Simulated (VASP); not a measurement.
Here is a VASP 6.6.1 calculation.

File INCAR:

```
PREC = Accurate
ENCUT = 520
EDIFF = 1E-6
ISMEAR = 0
SIGMA = 0.1
LREAL = F
LASPH = T
NELM = 100
ALGO = Normal
ISIF = 2
LWAVE = F
LCHARG = F
GGA = PE
NBANDS = 16
```

Contents of KPOINTS:

```
regular mesh
0
Gamma
  14 14 14
```

The input POSCAR:

```
HfOs
1.0
    3.2117286615      0.0000000000      0.0000000000
    0.0000000000      3.2117286615      0.0000000000
    0.0000000000      0.0000000000      3.2117286615
Hf Os
1 1
Direct
    0.0000000000      0.0000000000      0.0000000000
    0.5000000000      0.5000000000      0.5000000000
```

Potentials or basis: VASP PAW PBE potentials, release 64 (Hf_pv, Os).

Run with:

```bash
$ cat potpaw_PBE.64/Hf_pv/POTCAR potpaw_PBE.64/Os/POTCAR > POTCAR
$ mpirun -np 1 vasp_std > vasp.out
```

(1) What does it give for the band gap on the k mesh?

(2) Estimate the pressure.

Answers

(1) none (metal or under the smearing width).

(2) 10.0 GPa.

Run time: the PBE single point behind this (2 atoms in its input) needed 21 s (wall time) on one MPI rank of Intel Xeon Platinum 8488C (Sapphire Rapids). The host was shared with other jobs, which can slow a run.
